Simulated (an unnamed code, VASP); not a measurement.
**One calculation of CdO (Monteponite), two programs**

```xyz
2
Lattice="0.0000 2.3495 2.3495 2.3495 0.0000 2.3495 2.3495 2.3495 0.0000" Properties=species:S:1:pos:R:3 pbc="T T T"
Cd    0.0000    0.0000    0.0000
O     2.3495    2.3495    2.3495
```

Alike in both runs: task band structure; functional PBEsol0; k mesh 5 × 5 × 5; occupations fermi-dirac, width 0.05 eV; no spin polarisation.

```csv
,VASP,unnamed code
version,VASP 6.6.1,unnamed code
potentials or method,"VASP PAW PBE potentials, release 64 (Cd, O)",unnamed-code PAW
plane-wave cutoff (eV),520,420
valence electrons in the cell,18,26
```

The unnamed code gave:

* gap on the k mesh at the Fermi level (eV): 1.63
* least direct gap on the mesh (eV): 2.91
* pressure (GPa): -4.5

Problem. What did VASP give for the same quantities?

Solution. gap on the k mesh at the Fermi level (eV): 1.64; least direct gap on the mesh (eV): 2.89; pressure (GPa): -2.9.

With one functional, cell and mesh, what is left measures potentials, basis and numerics. The two sets of potentials don't hold the same shells in valence.

Caveats: the k mesh is coarse (spacing up to 0.46 Å⁻¹), so the values aren't converged, least of all with exact exchange; an unscreened hybrid on a path of extra k points without a Coulomb cutoff has errors near the mesh points, so the bands along the path aren't reliable (VASP); the PAW data sets were made with another functional, which shifts forces and pressure a little (VASP); the k mesh misses the band edges, so the gap on the mesh is wider than the one along the path (unnamed code); the pressure holds a Pulay correction of +0.5 GPa for the finite cutoff (unnamed code); the PAW data sets come from PBE, with cores solved anew for the run's functional, which leaves a small shift of forces and pressure (unnamed code); the thresholds are loose for stress (unnamed code).

Run times:

|  | VASP | unnamed code |
| --- | --- | --- |
| wall time | not given | 64 s |
| run on | 1 core | 2 threads |
| processor | AMD EPYC 9R45 (Zen 5) | Arm Neoverse V1 |
| launch command | `mpirun -np 1 vasp_std > vasp.out` | `dft run input.yaml --threads 2 --pin off --max-ram 5632MiB --backend cpu --events-out ev --progress --plain --runs-dir out` |

Each time is that of a single run on a host shared with other jobs, which can slow it. A time includes anything else that the run computed. The unnamed code was a development build. These times show the scale of the cost.
